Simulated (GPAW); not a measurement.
# CdO (Monteponite) (Fm-3m) in GPAW: notebook

Aim: see how the results for CdO (Monteponite) move with the level of theory and the settings. Levels: PBE, GLLB-SC. Tasks: RPA correlation energy, single point, eps q.

Everything below comes from runs of GPAW 26.7.0. Logs are shortened: lines on timing, memory, paths and dates and some standing lists are left out, and cuts for length are marked. The log counts tension as positive stress, the text compression.

### 1 The crystal as given

It takes space group Fm-3m (No. 225, cubic). The conventional cell has a = 4.699 Å, b = 4.699 Å, c = 4.699 Å, α = 90.00°, β = 90.00°, γ = 90.00°. Cd (site symmetry m-3m) is surrounded by 6 O at 2.35 Å. O (site symmetry m-3m) has 6 Cd at 2.35 Å as nearest neighbours.

### 2 RPA correlation energy, PBE

Input file run.py:

```python
import numpy as np
import spglib
from ase import Atoms
from ase.io import read
from ase.units import Bohr, Ha
from gpaw import GPAW, PW
from gpaw.hybrids.energy import non_self_consistent_energy
from gpaw.xc.rpa import RPACorrelation

atoms = read('CdO.cif')
cell, positions, numbers = spglib.find_primitive(
    (atoms.cell[:], atoms.get_scaled_positions(), atoms.numbers), symprec=1e-4)
atoms = Atoms(numbers, cell=cell, scaled_positions=positions, pbc=True)

for x in [1.0]:
    ecuts = np.array([160.0, 200.0, 250])
    a = atoms.copy()
    a.set_cell(atoms.cell * x**(1 / 3), scale_atoms=True)
    calc = GPAW(mode=PW(650),
                xc='PBE',
                kpts={'size': (4, 4, 4), 'gamma': True},
                occupations={'name': 'fermi-dirac', 'width': 0.05},
                nbands=18,
                convergence={'density': 1e-06},
                maxiter=150,
                txt=f'gs-{x:.2f}.txt')
    a.calc = calc
    dft = a.get_potential_energy(force_consistent=True)
    calc.write(f'gs-{x:.2f}.gpw')
    exx = non_self_consistent_energy(calc, 'EXX').sum()
    calc.diagonalize_full_hamiltonian(nbands=int(a.get_volume() / Bohr**3 * (ecuts[-1] / Ha)**1.5 * 2**0.5 / 3 / np.pi**2) + 30)
    calc.write(f'full-{x:.2f}.gpw', mode='all')
    ec = RPACorrelation(f'full-{x:.2f}.gpw', ecut=ecuts, nfrequencies=16, skip_gamma=True, frequency_scale=2.5, txt=f'rpa-{x:.2f}.txt').calculate()
    slope, ec_inf = np.polyfit(ecuts**-1.5, ec, 1)
    print(f'V = {a.get_volume():.4f} A^3: DFT {dft:.5f}, EXX {exx:.5f}, correlation', *ec.round(5), f'extrapolated {ec_inf:.5f}, total {exx + ec_inf:.5f} eV', flush=True)
```

Input file CdO.cif:

```cif
data_CdO
_cell_length_a 4.69900000
_cell_length_b 4.69900000
_cell_length_c 4.69900000
_cell_angle_alpha 90.00000000
_cell_angle_beta 90.00000000
_cell_angle_gamma 90.00000000
_space_group_name_H-M_alt 'Fm-3m'
_space_group_name_Hall '-F 4 2 3'
_space_group_IT_number 225
loop_
_space_group_symop_operation_xyz
'x,y,z'
'-x,-y,-z'
'-y,x,z'
'y,-x,-z'
'-x,-y,z'
'x,y,-z'
'y,-x,z'
'-y,x,-z'
'x,-y,-z'
'-x,y,z'
'-y,-x,-z'
'y,x,z'
'-x,y,-z'
'x,-y,z'
'y,x,-z'
'-y,-x,z'
'z,x,y'
'-z,-x,-y'
'z,-y,x'
'-z,y,-x'
'z,-x,-y'
'-z,x,y'
'z,y,-x'
'-z,-y,x'
'-z,x,-y'
'z,-x,y'
'-z,-y,-x'
'z,y,x'
'-z,-x,y'
'z,x,-y'
'-z,y,x'
'z,-y,-x'
'y,z,x'
'-y,-z,-x'
'x,z,-y'
'-x,-z,y'
'-y,z,-x'
'y,-z,x'
'-x,z,y'
'x,-z,-y'
'-y,-z,x'
'y,z,-x'
'-x,-z,-y'
'x,z,y'
'y,-z,-x'
'-y,z,x'
'x,-z,y'
'-x,z,-y'
'x,y+1/2,z+1/2'
'-x,-y+1/2,-z+1/2'
'-y,x+1/2,z+1/2'
'y,-x+1/2,-z+1/2'
[... 63 lines left out ...]
'-z+1/2,y,-x+1/2'
'z+1/2,-x,-y+1/2'
'-z+1/2,x,y+1/2'
'z+1/2,y,-x+1/2'
'-z+1/2,-y,x+1/2'
'-z+1/2,x,-y+1/2'
'z+1/2,-x,y+1/2'
'-z+1/2,-y,-x+1/2'
'z+1/2,y,x+1/2'
'-z+1/2,-x,y+1/2'
'z+1/2,x,-y+1/2'
'-z+1/2,y,x+1/2'
'z+1/2,-y,-x+1/2'
'y+1/2,z,x+1/2'
'-y+1/2,-z,-x+1/2'
'x+1/2,z,-y+1/2'
'-x+1/2,-z,y+1/2'
'-y+1/2,z,-x+1/2'
'y+1/2,-z,x+1/2'
'-x+1/2,z,y+1/2'
'x+1/2,-z,-y+1/2'
'-y+1/2,-z,x+1/2'
'y+1/2,z,-x+1/2'
'-x+1/2,-z,-y+1/2'
'x+1/2,z,y+1/2'
'y+1/2,-z,-x+1/2'
'-y+1/2,z,x+1/2'
'x+1/2,-z,y+1/2'
'-x+1/2,z,-y+1/2'
'x+1/2,y+1/2,z'
'-x+1/2,-y+1/2,-z'
'-y+1/2,x+1/2,z'
'y+1/2,-x+1/2,-z'
'-x+1/2,-y+1/2,z'
'x+1/2,y+1/2,-z'
'y+1/2,-x+1/2,z'
'-y+1/2,x+1/2,-z'
'x+1/2,-y+1/2,-z'
'-x+1/2,y+1/2,z'
'-y+1/2,-x+1/2,-z'
'y+1/2,x+1/2,z'
'-x+1/2,y+1/2,-z'
'x+1/2,-y+1/2,z'
'y+1/2,x+1/2,-z'
'-y+1/2,-x+1/2,z'
'z+1/2,x+1/2,y'
'-z+1/2,-x+1/2,-y'
'z+1/2,-y+1/2,x'
'-z+1/2,y+1/2,-x'
'z+1/2,-x+1/2,-y'
'-z+1/2,x+1/2,y'
'z+1/2,y+1/2,-x'
'-z+1/2,-y+1/2,x'
'-z+1/2,x+1/2,-y'
'z+1/2,-x+1/2,y'
'-z+1/2,-y+1/2,-x'
'z+1/2,y+1/2,x'
'-z+1/2,-x+1/2,y'
'z+1/2,x+1/2,-y'
'-z+1/2,y+1/2,x'
'z+1/2,-y+1/2,-x'
'y+1/2,z+1/2,x'
'-y+1/2,-z+1/2,-x'
'x+1/2,z+1/2,-y'
'-x+1/2,-z+1/2,y'
'-y+1/2,z+1/2,-x'
'y+1/2,-z+1/2,x'
'-x+1/2,z+1/2,y'
'x+1/2,-z+1/2,-y'
'-y+1/2,-z+1/2,x'
'y+1/2,z+1/2,-x'
'-x+1/2,-z+1/2,-y'
'x+1/2,z+1/2,y'
'y+1/2,-z+1/2,-x'
'-y+1/2,z+1/2,x'
'x+1/2,-z+1/2,y'
'-x+1/2,z+1/2,-y'
loop_
_atom_site_label
_atom_site_type_symbol
_atom_site_symmetry_multiplicity
_atom_site_Wyckoff_symbol
_atom_site_fract_x
_atom_site_fract_y
_atom_site_fract_z
_atom_site_occupancy
Cd1 Cd 4 a 0.0000000000 0.0000000000 0.0000000000 1
O1 O 4 b 0.5000000000 0.0000000000 0.0000000000 1
```

Potentials or basis: GPAW PAW data sets (gpaw-data 1.2.1), pw.

Launch:

```
> OMP_NUM_THREADS=1 python run.py
```

Output:

```text
Using integrator: PointIntegrator
FrequencyDescriptor(from 0.000+0.000j to 0.000+800.000j eV, 16 points)
Nonperiodic BCs:  [False False False]
Using integrator: PointIntegrator
FrequencyDescriptor(from 0.000+0.000j to 0.000+800.000j eV, 16 points)
Nonperiodic BCs:  [False False False]
Integrating chi0 body.

Symmetries of q_c:
    Direct symmetries (Uq -> q): 8
    Indirect symmetries (TUq -> q): 0
In total 8 allowed symmetries.

  ( 1  0  0)  ( 1  0  0)  ( 1  0 -1)  ( 1  0 -1)  ( 0  1  0)  ( 0  1  0)
  ( 1  0 -1)  ( 0  1  0)  ( 1  0  0)  ( 0  1 -1)  ( 1  0  0)  ( 0  1 -1)
  ( 1 -1  0)  ( 0  0  1)  ( 1 -1  0)  ( 0  0 -1)  ( 0  0  1)  (-1  1  0)

  ( 0  1 -1)  ( 0  1 -1)
  ( 1  0 -1)  ( 0  1  0)
  ( 0  0 -1)  (-1  1  0)

18 groups of equivalent kpoints. 71.875% reduction.

Integral kind: hermitian response function
Integrating chi0 body.

Symmetries of q_c:
    Direct symmetries (Uq -> q): 8
    Indirect symmetries (TUq -> q): 0
In total 8 allowed symmetries.

  ( 1  0  0)  ( 1  0  0)  ( 1  0 -1)  ( 1  0 -1)  ( 0  1  0)  ( 0  1  0)
  ( 1  0 -1)  ( 0  1  0)  ( 1  0  0)  ( 0  1 -1)  ( 1  0  0)  ( 0  1 -1)
  ( 1 -1  0)  ( 0  0  1)  ( 1 -1  0)  ( 0  0 -1)  ( 0  0  1)  (-1  1  0)

  ( 0  1 -1)  ( 0  1 -1)
  ( 1  0 -1)  ( 0  1  0)
  ( 0  0 -1)  (-1  1  0)
[... 52 lines left out ...]
Symmetries of q_c:
    Direct symmetries (Uq -> q): 6
    Indirect symmetries (TUq -> q): 0
In total 6 allowed symmetries.

  ( 1  0  0)  ( 1  0  0)  ( 0  1  0)  ( 0  1  0)  ( 0  0  1)  ( 0  0  1)
  ( 0  1  0)  ( 0  0  1)  ( 1  0  0)  ( 0  0  1)  ( 1  0  0)  ( 0  1  0)
  ( 0  0  1)  ( 0  1  0)  ( 0  0  1)  ( 1  0  0)  ( 0  1  0)  ( 1  0  0)

20 groups of equivalent kpoints. 68.75% reduction.

Integral kind: hermitian response function
Integrating chi0 body.

Symmetries of q_c:
    Direct symmetries (Uq -> q): 8
    Indirect symmetries (TUq -> q): 0
In total 8 allowed symmetries.

  ( 1  0  0)  ( 1  0  0)  ( 0  1 -1)  ( 0  1 -1)  ( 0 -1  1)  ( 0 -1  1)
  ( 1 -1  0)  ( 0  1  0)  ( 0  1  0)  ( 0  0 -1)  ( 1 -1  0)  (-1  0  1)
  ( 1  0 -1)  ( 0  0  1)  (-1  1  0)  ( 1  0 -1)  ( 0 -1  0)  ( 0  0  1)

  (-1  0  0)  (-1  0  0)
  ( 0  0 -1)  (-1  0  1)
  ( 0 -1  0)  (-1  1  0)

16 groups of equivalent kpoints. 75.0% reduction.

Integral kind: hermitian response function
Integrating chi0 body.

Symmetries of q_c:
    Direct symmetries (Uq -> q): 8
    Indirect symmetries (TUq -> q): 0
In total 8 allowed symmetries.

  ( 1  0  0)  ( 1  0  0)  ( 0  1 -1)  ( 0  1 -1)  ( 0 -1  1)  ( 0 -1  1)
  ( 1 -1  0)  ( 0  1  0)  ( 0  1  0)  ( 0  0 -1)  ( 1 -1  0)  (-1  0  1)
  ( 1  0 -1)  ( 0  0  1)  (-1  1  0)  ( 1  0 -1)  ( 0 -1  0)  ( 0  0  1)

  (-1  0  0)  (-1  0  0)
  ( 0  0 -1)  (-1  0  1)
  ( 0 -1  0)  (-1  1  0)

16 groups of equivalent kpoints. 75.0% reduction.

Integral kind: hermitian response function
Integrating chi0 body.

Symmetries of q_c:
    Direct symmetries (Uq -> q): 8
    Indirect symmetries (TUq -> q): 0
In total 8 allowed symmetries.

  ( 1  0  0)  ( 1  0  0)  ( 0  1 -1)  ( 0  1 -1)  ( 0 -1  1)  ( 0 -1  1)
  ( 1 -1  0)  ( 0  1  0)  ( 0  1  0)  ( 0  0 -1)  ( 1 -1  0)  (-1  0  1)
  ( 1  0 -1)  ( 0  0  1)  (-1  1  0)  ( 1  0 -1)  ( 0 -1  0)  ( 0  0  1)

  (-1  0  0)  (-1  0  0)
  ( 0  0 -1)  (-1  0  1)
  ( 0 -1  0)  (-1  1  0)

16 groups of equivalent kpoints. 75.0% reduction.

Integral kind: hermitian response function
Integrating chi0 body.

Symmetries of q_c:
    Direct symmetries (Uq -> q): 4
    Indirect symmetries (TUq -> q): 0
In total 4 allowed symmetries.

  ( 1  0  0)  ( 1  0  0)  ( 1  0  0)  ( 1  0  0)
  ( 1  0 -1)  ( 1 -1  0)  ( 0  1  0)  ( 0  0  1)
  ( 1 -1  0)  ( 1  0 -1)  ( 0  0  1)  ( 0  1  0)

26 groups of equivalent kpoints. 59.375% reduction.

Integral kind: hermitian response function
Integrating chi0 body.

Symmetries of q_c:
    Direct symmetries (Uq -> q): 4
    Indirect symmetries (TUq -> q): 0
In total 4 allowed symmetries.

  ( 1  0  0)  ( 1  0  0)  ( 1  0  0)  ( 1  0  0)
  ( 1  0 -1)  ( 1 -1  0)  ( 0  1  0)  ( 0  0  1)
  ( 1 -1  0)  ( 1  0 -1)  ( 0  0  1)  ( 0  1  0)
[... 6 lines left out ...]
Symmetries of q_c:
    Direct symmetries (Uq -> q): 4
    Indirect symmetries (TUq -> q): 0
In total 4 allowed symmetries.

  ( 1  0  0)  ( 1  0  0)  ( 1  0  0)  ( 1  0  0)
  ( 1  0 -1)  ( 1 -1  0)  ( 0  1  0)  ( 0  0  1)
  ( 1 -1  0)  ( 1  0 -1)  ( 0  0  1)  ( 0  1  0)

26 groups of equivalent kpoints. 59.375% reduction.

Integral kind: hermitian response function
Integrating chi0 body.

Symmetries of q_c:
    Direct symmetries (Uq -> q): 16
    Indirect symmetries (TUq -> q): 0
In total 16 allowed symmetries.

  ( 1  0  0)  ( 1  0  0)  ( 1  0 -1)  ( 1  0 -1)  ( 0  1  0)  ( 0  1  0)
  ( 1  0 -1)  ( 0  1  0)  ( 1  0  0)  ( 0  1 -1)  ( 1  0  0)  ( 0  1 -1)
  ( 1 -1  0)  ( 0  0  1)  ( 1 -1  0)  ( 0  0 -1)  ( 0  0  1)  (-1  1  0)

  ( 0  1 -1)  ( 0  1 -1)  ( 0 -1  1)  ( 0 -1  1)  ( 0 -1  0)  ( 0 -1  0)
  ( 1  0 -1)  ( 0  1  0)  ( 0 -1  0)  (-1  0  1)  ( 0 -1  1)  (-1  0  0)
  ( 0  0 -1)  (-1  1  0)  ( 1 -1  0)  ( 0  0  1)  ( 1 -1  0)  ( 0  0 -1)

  (-1  0  1)  (-1  0  1)  (-1  0  0)  (-1  0  0)
  ( 0 -1  1)  (-1  0  0)  ( 0 -1  0)  (-1  0  1)
  ( 0  0  1)  (-1  1  0)  ( 0  0 -1)  (-1  1  0)

13 groups of equivalent kpoints. 79.6875% reduction.

Integral kind: hermitian response function
Integrating chi0 body.

Symmetries of q_c:
    Direct symmetries (Uq -> q): 16
    Indirect symmetries (TUq -> q): 0
In total 16 allowed symmetries.

  ( 1  0  0)  ( 1  0  0)  ( 1  0 -1)  ( 1  0 -1)  ( 0  1  0)  ( 0  1  0)
  ( 1  0 -1)  ( 0  1  0)  ( 1  0  0)  ( 0  1 -1)  ( 1  0  0)  ( 0  1 -1)
  ( 1 -1  0)  ( 0  0  1)  ( 1 -1  0)  ( 0  0 -1)  ( 0  0  1)  (-1  1  0)

  ( 0  1 -1)  ( 0  1 -1)  ( 0 -1  1)  ( 0 -1  1)  ( 0 -1  0)  ( 0 -1  0)
  ( 1  0 -1)  ( 0  1  0)  ( 0 -1  0)  (-1  0  1)  ( 0 -1  1)  (-1  0  0)
  ( 0  0 -1)  (-1  1  0)  ( 1 -1  0)  ( 0  0  1)  ( 1 -1  0)  ( 0  0 -1)

  (-1  0  1)  (-1  0  1)  (-1  0  0)  (-1  0  0)
  ( 0 -1  1)  (-1  0  0)  ( 0 -1  0)  (-1  0  1)
  ( 0  0  1)  (-1  1  0)  ( 0  0 -1)  (-1  1  0)

13 groups of equivalent kpoints. 79.6875% reduction.

Integral kind: hermitian response function
Integrating chi0 body.

Symmetries of q_c:
    Direct symmetries (Uq -> q): 16
    Indirect symmetries (TUq -> q): 0
In total 16 allowed symmetries.

  ( 1  0  0)  ( 1  0  0)  ( 1  0 -1)  ( 1  0 -1)  ( 0  1  0)  ( 0  1  0)
  ( 1  0 -1)  ( 0  1  0)  ( 1  0  0)  ( 0  1 -1)  ( 1  0  0)  ( 0  1 -1)
  ( 1 -1  0)  ( 0  0  1)  ( 1 -1  0)  ( 0  0 -1)  ( 0  0  1)  (-1  1  0)

  ( 0  1 -1)  ( 0  1 -1)  ( 0 -1  1)  ( 0 -1  1)  ( 0 -1  0)  ( 0 -1  0)
  ( 1  0 -1)  ( 0  1  0)  ( 0 -1  0)  (-1  0  1)  ( 0 -1  1)  (-1  0  0)
  ( 0  0 -1)  (-1  1  0)  ( 1 -1  0)  ( 0  0  1)  ( 1 -1  0)  ( 0  0 -1)

  (-1  0  1)  (-1  0  1)  (-1  0  0)  (-1  0  0)
  ( 0 -1  1)  (-1  0  0)  ( 0 -1  0)  (-1  0  1)
  ( 0  0  1)  (-1  1  0)  ( 0  0 -1)  (-1  1  0)

13 groups of equivalent kpoints. 79.6875% reduction.

Integral kind: hermitian response function
Integrating chi0 body.

Symmetries of q_c:
    Direct symmetries (Uq -> q): 2
    Indirect symmetries (TUq -> q): 0
In total 2 allowed symmetries.

  ( 1  0  0)  ( 0  1  0)
  ( 0  1  0)  ( 1  0  0)
  ( 0  0  1)  ( 0  0  1)

40 groups of equivalent kpoints. 37.5% reduction.

Integral kind: hermitian response function
Integrating chi0 body.

Symmetries of q_c:
    Direct symmetries (Uq -> q): 2
    Indirect symmetries (TUq -> q): 0
In total 2 allowed symmetries.

  ( 1  0  0)  ( 0  1  0)
  ( 0  1  0)  ( 1  0  0)
  ( 0  0  1)  ( 0  0  1)
[... 6 lines left out ...]
Symmetries of q_c:
    Direct symmetries (Uq -> q): 2
    Indirect symmetries (TUq -> q): 0
In total 2 allowed symmetries.

  ( 1  0  0)  ( 0  1  0)
  ( 0  1  0)  ( 1  0  0)
  ( 0  0  1)  ( 0  0  1)

40 groups of equivalent kpoints. 37.5% reduction.

Integral kind: hermitian response function
Integrating chi0 body.

Symmetries of q_c:
    Direct symmetries (Uq -> q): 12
    Indirect symmetries (TUq -> q): 0
In total 12 allowed symmetries.

  ( 1  0  0)  ( 1  0  0)  ( 0  1  0)  ( 0  1  0)  ( 0  0  1)  ( 0  0  1)
  ( 0  1  0)  ( 0  0  1)  ( 1  0  0)  ( 0  0  1)  ( 1  0  0)  ( 0  1  0)
  ( 0  0  1)  ( 0  1  0)  ( 0  0  1)  ( 1  0  0)  ( 0  1  0)  ( 1  0  0)

  ( 0  0 -1)  ( 0  0 -1)  ( 0 -1  0)  ( 0 -1  0)  (-1  0  0)  (-1  0  0)
  ( 0 -1  0)  (-1  0  0)  ( 0  0 -1)  (-1  0  0)  ( 0  0 -1)  ( 0 -1  0)
  (-1  0  0)  ( 0 -1  0)  (-1  0  0)  ( 0  0 -1)  ( 0 -1  0)  ( 0  0 -1)

13 groups of equivalent kpoints. 79.6875% reduction.

Integral kind: hermitian response function
Integrating chi0 body.

Symmetries of q_c:
    Direct symmetries (Uq -> q): 12
    Indirect symmetries (TUq -> q): 0
In total 12 allowed symmetries.

  ( 1  0  0)  ( 1  0  0)  ( 0  1  0)  ( 0  1  0)  ( 0  0  1)  ( 0  0  1)
  ( 0  1  0)  ( 0  0  1)  ( 1  0  0)  ( 0  0  1)  ( 1  0  0)  ( 0  1  0)
  ( 0  0  1)  ( 0  1  0)  ( 0  0  1)  ( 1  0  0)  ( 0  1  0)  ( 1  0  0)

  ( 0  0 -1)  ( 0  0 -1)  ( 0 -1  0)  ( 0 -1  0)  (-1  0  0)  (-1  0  0)
  ( 0 -1  0)  (-1  0  0)  ( 0  0 -1)  (-1  0  0)  ( 0  0 -1)  ( 0 -1  0)
  (-1  0  0)  ( 0 -1  0)  (-1  0  0)  ( 0  0 -1)  ( 0 -1  0)  ( 0  0 -1)

13 groups of equivalent kpoints. 79.6875% reduction.

Integral kind: hermitian response function
Integrating chi0 body.

Symmetries of q_c:
    Direct symmetries (Uq -> q): 12
    Indirect symmetries (TUq -> q): 0
In total 12 allowed symmetries.

  ( 1  0  0)  ( 1  0  0)  ( 0  1  0)  ( 0  1  0)  ( 0  0  1)  ( 0  0  1)
  ( 0  1  0)  ( 0  0  1)  ( 1  0  0)  ( 0  0  1)  ( 1  0  0)  ( 0  1  0)
  ( 0  0  1)  ( 0  1  0)  ( 0  0  1)  ( 1  0  0)  ( 0  1  0)  ( 1  0  0)

  ( 0  0 -1)  ( 0  0 -1)  ( 0 -1  0)  ( 0 -1  0)  (-1  0  0)  (-1  0  0)
  ( 0 -1  0)  (-1  0  0)  ( 0  0 -1)  (-1  0  0)  ( 0  0 -1)  ( 0 -1  0)
  (-1  0  0)  ( 0 -1  0)  (-1  0  0)  ( 0  0 -1)  ( 0 -1  0)  ( 0  0 -1)

13 groups of equivalent kpoints. 79.6875% reduction.

Integral kind: hermitian response function
```

Run time: 2.2 min. Hardware: 1 thread of Arm Neoverse V1, shared host; peak memory 0.32 GiB.

What came out:

* Free energy: -8.0971 eV
* Band gap on the k mesh, mean-field level: none (metal or under the smearing width)

Caveat: the k mesh is coarse (spacing up to 0.58 Å⁻¹), so the values aren't converged; the response cutoff is short for absolute correlation energies; RPA of a metal hangs on this mesh; this crystal is a semiconductor, whose small gap the functional closes, so the metal is an error of the method.

[end of part 1 of 2]
